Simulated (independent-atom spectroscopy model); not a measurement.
## NaCrO₂: electron backscattering and penetration

Material: NaCrO₂, density 4.365 g/cm³ (from a DFT-relaxed cell). Monte Carlo simulation with 6000 electron tracks, free-atom Dirac elastic cross sections and the Joy-Luo stopping power; no straggling, secondaries or channelling.

Input settings:

```yaml
task: "sem"
elements: ["Na", "Cr", "O"]
counts: [1, 1, 2]
density: 4.365   # g/cm^3
beam_energy: [2, 10, 15]   # keV
tilt: 30   # deg
```

Beam tilt 30° from the normal.

```csv
beam (keV),backscatter coefficient,mean exit energy / beam energy,depth holding 99 % of tracks (nm),median deposition depth (nm),radius holding 90 % of exits (nm)
2,0.24,0.64,45,14,26
10,0.23,0.64,600,200,380
15,0.23,0.64,1200,400,780
```

Run: 0.67 s of CPU time on 1 thread of Intel(R) Xeon(R) Processor @ 2.60GHz (shared host), peak memory 0.87 GiB.
